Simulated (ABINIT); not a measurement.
Runs of ABINIT 10.8.3 (patched build) on TaN. Symmetry: Fm-3m, No. 225, cubic system. Conventional cell: a = 4.423 Å, b = 4.423 Å, c = 4.423 Å, α = 90.00°, β = 90.00°, γ = 90.00°. Ta (site symmetry m-3m) has 6 N at 2.21 Å as nearest neighbours. N (site symmetry m-3m) has 6 Ta at 2.21 Å as nearest neighbours. The cell comes from a database or a generator and needn't be the stable form of this composition.

```csv
task,level,potentials or basis,k mesh,cutoff (eV),fine-grid cutoff,mesh quality,gap on the mesh (eV),pressure (GPa),V0 of scaled cells (Å³/atom),B0 (GPa)
equation of state,revPBE+D3(BJ),JTH PAW PBE v2.0,10 × 10 × 10,680,1278.94 eV,not flagged,-,-,10.44,355
band structure,PBE,PseudoDojo NC SR PBE v0.5 standard,10 × 10 × 10,1143,-,not flagged,none,-1.6,-,-
band structure,PBEsol,PseudoDojo NC SR PBEsol v0.4.1 standard,10 × 10 × 10,1143,-,not flagged,none,(b),-,-
equation of state,BP86,JTH PAW PBE v2.0,10 × 10 × 10,680,1278.94 eV,not flagged,-,-,10.82,326
single point,r2SCAN,JTH PAW PBE v2.0,4 × 4 × 4,816,1414.99 eV,coarse,none,-2.3,-,-
equation of state,PW91,JTH PAW PBE v2.0,10 × 10 × 10,680,1278.94 eV,not flagged,-,-,10.77,(a)
single point,PBEsol,JTH PAW PBE v2.0,13 × 13 × 13,680,1278.94 eV,not flagged,none,-,-,-
equation of state,SOGGA,JTH PAW PBE v2.0,10 × 10 × 10,680,1278.94 eV,not flagged,-,-,10.41,366
```

Alike in all rows: no spin polarisation; cell as given; smearing fermi-dirac 0.05 eV.

Task: Fill in the values left out.

Result: (a) 331; (b) -11.1.

Caveats: some runs use coarse meshes; the PAW data sets were made with another functional, which shifts forces and pressure a little (some runs); pressures at fixed basis lie under the slope of the energies (some runs); spin-orbit coupling is left out, which moves the levels of the heavy elements (some runs).

A k mesh can miss the band edges, and the runs leave out spin-orbit coupling on Ta.

A gap of «none» marks a metal or a gap under the smearing width.

Run times: 8 timed runs behind this (inputs of 2 atoms) needed 40 s to 4.1 min of wall time each (median 2.8 min), on one thread of Intel Xeon Platinum 8259CL (Skylake/Cascade Lake). For example: r2SCAN single point, 40 s; PBE band structure, 1.8 min; PBEsol single point, 2.4 min; revPBE+D3(BJ) equation of state, 3.2 min; PW91 equation of state, 3.9 min; SOGGA equation of state, 4.1 min. Launch command: `abinit run.abi > log 2>&1`. Each time covers all that its run computed. The hosts were shared with other jobs, which can slow a run.
